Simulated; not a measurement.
Space group Fm-3m (No. 225). a = 5.713 Å, b = 5.713 Å, c = 5.713 Å, α = 90.00°, β = 90.00°, γ = 90.00°
| atom | site | symmetry | x | y | z |
| --- | --- | --- | --- | --- | --- |
| Sn | 4a | m-3m | 0.0000 | 0.0000 | 0.0000 |
| As | 4b | m-3m | 0.5000 | 0.0000 | 0.0000 |

Equation of state of this SnAs structure (not necessarily the ground state), with shape and atoms relaxed at each volume where symmetry leaves them free. It has no gap at any of these volumes. Computed with an electronic-structure code, DFT PBEsol, scalar-relativistic, plane waves, PAW.

Plane waves to 420 eV, a k mesh through Γ of 12×12×12 on the computed 2-atom cell and Gaussian smearing (0.10 eV); no spin polarisation.

```csv
V (Å³/atom),E − E(largest V) (meV/atom),P (GPa)
21.909,3.73,5.21
22.608,-12.62,2.36
23.308,-17.53,-0.04
24.007,-12.79,-2.05
24.706,0.00,-3.74
```

Question: Fit a third-order Birch–Murnaghan equation to E(V).

Answer: V0 = 23.29 Å³/atom, B0 = 73 GPa, B0' = 4.8.

Run times: 5 of the runs behind this (inputs of 2 atoms) took 1.5 to 14 s of wall time each (median 1.6 s), on one thread of Arm Neoverse V1 or virtual AMD Turin (Zen 5). The hosts were shared, and the program was a development build.
